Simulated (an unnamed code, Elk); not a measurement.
## What spin–orbit coupling does to the bands of Si

```yaml
crystal:
  lattice:
    - [0.00000, 2.71547, 2.71547]
    - [2.71547, 0.00000, 2.71547]
    - [2.71547, 2.71547, 0.00000]
  atoms:
    - { symbol: Si, position: [0.50000, 0.50000, 0.50000] }
    - { symbol: Si, position: [0.75000, 0.75000, 0.75000] }
```

Atom numbers follow the list: Si1, Si2.

Structure: COD 9011998, as refined from experiment and not relaxed.

Levels of theory: DFT, PBE, all-electron APW+lo, Dirac cores, scalar-relativistic bands (Elk 11.2.3 with local patches); DFT, PBE, all-electron APW+lo, Dirac cores, scalar-relativistic bands with second-variational spin-orbit coupling (Elk 11.2.3 with local patches).

Numerical set-up: a Γ-centred 9×9×9 k mesh, Fermi–Dirac smearing of 0.0272 eV, R·Kmax = 8 on the mean sphere radius, lmax = 10, no spin polarisation; local orbitals for empty d or f shells were added to the species files; the unnamed code's LAPW agrees with Elk's plain run of this crystal within 0.15 eV in the gap (where the two part, Elk's levels and gaps are left out).

Levels between -4 and 3 eV, each run counted from its own valence-band top. Scalar levels are listed once for both spins; with the coupling every spinor state is counted. Levels near the edges of the range can cross them.

Task: At Γ (0.000, 0.000, 0.000) the scalar-relativistic levels are 0.00 (×3), 2.56 (×3). What are they with spin–orbit coupling?

Result: -0.05 (×2), 0.00 (×4), 2.52 (×2), 2.56 (×4).

Task: At L (0.500, 0.500, 0.500) the scalar-relativistic levels are -1.20 (×2), 1.53. What are they with spin–orbit coupling?

Result: -1.23 (×2), -1.20 (×2), 1.52 (×2).

Task: At W (0.500, 0.250, 0.750) the scalar-relativistic levels are -3.85 (×2). What are they with spin–orbit coupling?

Result: -3.87 (×2), -3.86 (×2).

Task: Without the coupling the gap is 0.58 eV, indirect from Γ to the line Γ–X (0.5, 0, 0.5). And with it?

Result: 0.57 eV, indirect from Γ to the line Γ–X (0.5, 0, 0.5).

Wall-clock times with 2 atoms in the input: unnamed code, 7 s on one thread (processor not recorded). The times give a sense of scale. Some hosts were shared, so the times are rough. The unnamed code was a development build.
